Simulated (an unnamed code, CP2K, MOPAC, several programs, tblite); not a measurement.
Energy against volume for a 5-atom cell of CsCaBr3 (Pm-3m) from a materials database, at fixed shape and fractional coordinates, computed by several methods (PBE and r2SCAN, where shown, with plane waves in the unnamed code); the cell shown is that of r2SCAN. Space group Pm-3m (No. 221), cubic; a = 5.707 Å in the conventional setting, 37.17 Å³ an atom. Cs is surrounded by 12 Br at 4.04 Å; Ca is surrounded by 6 Br at 2.85 Å; Br is surrounded by 2 Ca at 2.85 Å and 4 Cs at 4.04 Å. Calculated for a static, non-magnetic cell. Energies count from each curve's lowest point; fits are third-order Birch-Murnaghan.

```
CELL_PARAMETERS angstrom
5.70663 0.00000 0.00000
0.00000 5.70663 0.00000
0.00000 0.00000 5.70663
ATOMIC_POSITIONS crystal
Cs 0.00000 0.00000 0.00000
Ca 0.50000 0.50000 0.50000
Br 0.50000 0.00000 0.50000
Br 0.00000 0.50000 0.50000
Br 0.50000 0.50000 0.00000
```

GFN2-xTB (tblite), on the shape of the cell shown, as a cluster of 40 atoms at the zone centre:
```csv
V (Å³/atom),E (meV/atom)
32.708,10.91
34.938,0.00
37.168,3.17
39.398,6.33
41.628,11.58
```
The points scatter about a smooth fit, so no fit is quoted.

Q: PBE, on the shape of its own relaxed cell, gives
```
V (Å³/atom)  E (meV/atom)
     36.037          9.66
     37.187          2.33
     38.337          0.00
     39.487          1.90
     40.637          7.38
```
What equilibrium volume and bulk modulus follow?

A: V₀ = 38.36 Å³ an atom and B₀ = 20 GPa.

Q: r2SCAN, on the shape of its own relaxed cell, gives

| V (Å³/atom) | E (meV/atom) |
| --- | --- |
| 34.938 | 10.80 |
| 36.053 | 2.60 |
| 37.168 | 0.00 |
| 38.283 | 2.11 |
| 39.398 | 8.20 |

What equilibrium volume and bulk modulus follow?

A: V₀ = 37.20 Å³ an atom and B₀ = 22 GPa.

Q: PBE/DZVP (CP2K), on the shape of the cell shown, gives
```csv
V (Å³/atom),E (meV/atom)
32.708,73.41
34.938,24.12
37.168,2.22
39.398,0.00
41.628,11.98
```
What equilibrium volume and bulk modulus follow?

A: V₀ = 38.56 Å³ an atom and B₀ = 20 GPa.

PM7 (MOPAC), on the shape of the cell shown, as a cluster of 40 atoms at the zone centre:
```csv
V (Å³/atom),E (meV/atom)
32.708,6.46
34.938,0.00
37.168,27.62
39.398,84.91
41.628,164.64
```
The fit gives a pressure derivative B′ of 1.8, outside the usual 2 to 7: a trait of the method or a rough curve, so no modulus is quoted.

Wall times, where recorded: PBE single point in the unnamed code (5 runs, 5 atoms), 2 to 2.2 s each on 2 threads; r2SCAN single point in the unnamed code (5 runs, 5 atoms), 5.1 to 5.3 s each on 2 threads. They ran on Arm Neoverse V1. The times give a sense of scale, and aren't a controlled comparison. The hosts were shared with other jobs. The unnamed code was a development build.
